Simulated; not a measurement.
BAs, one cell by several methods

```
CELL_PARAMETERS angstrom
-0.02388 2.37656 2.37656
2.37656 -0.02388 2.37656
2.37656 2.37656 -0.02388
ATOMIC_POSITIONS crystal
B 0.00000 0.00000 0.00000
As 0.75000 0.75000 0.75000
```

Atom numbers follow the list: B1, As2.

The conventional cell has a = 3.395 Å, b = 3.395 Å, c = 8.191 Å, α = 90.00°, β = 90.00°, γ = 120.00°. B (atom 1) is surrounded by 4 As at 2.05 to 2.08 Å. As (atom 2) has 4 B at 2.05 to 2.08 Å as nearest neighbours.

The cell is COD entry 9008833, as deposited and not checked against the literature; nothing was relaxed. The listed cell was then made from it by scaling, straining or moving an atom.

Levels of theory: DFT, PBE, PAW with the program's default frozen-core files, scalar-relativistic; DFT, PBE, all-electron PAW with datasets made for the crystal, scalar-relativistic; DFT, PBE, all-electron LAPW, scalar-relativistic.

For PAW: a Γ-centred 15×15×15 k mesh, Fermi–Dirac smearing of 0.03 eV, cutoff 420 eV, no spin polarisation. The crystal-made all-electron datasets (AE datasets) take a cutoff of 260 eV at this cell. LAPW targets a basis error of 0.25 meV/atom. The runs share mesh, smearing and spin set-up. Plane-wave (PAW) pressures include the program's estimate of the Pulay term.

Stress and pressure are positive in compression.

The change that made this cell: equal xy, yz and zx engineering shear strains of -1 %.

```
                             quantity     PAW  AE datasets    LAPW
                       pressure (GPa)    2.83         2.79    2.79
                      stress yz (GPa)    1.73         1.73    1.73
                      stress xz (GPa)    1.73         1.73    1.73
                      stress xy (GPa)    1.73         1.73    1.73
                force on B1, y (eV/Å)   0.079        0.079   0.079
               force on As2, x (eV/Å)  -0.079       -0.079  -0.079
                        band gap (eV)   1.163        1.165   1.165
 field gradient Vzz at B1 (10²¹ V/m²)   -0.11        -0.11       –
field gradient Vzz at As2 (10²¹ V/m²)   -1.22        -1.22       –
```

Timing: 3 timed runs behind this (inputs of 2 atoms) took 7.7 to 64 s of wall time each, on one thread of Intel Xeon Platinum 8488C (Sapphire Rapids). Launch command: `dft run input.yaml --threads 1 --pin off --max-ram 3072MiB --backend cpu --events-out ev --progress --plain --runs-dir out`. The hosts were shared, so the times are rough. The program was a development build.
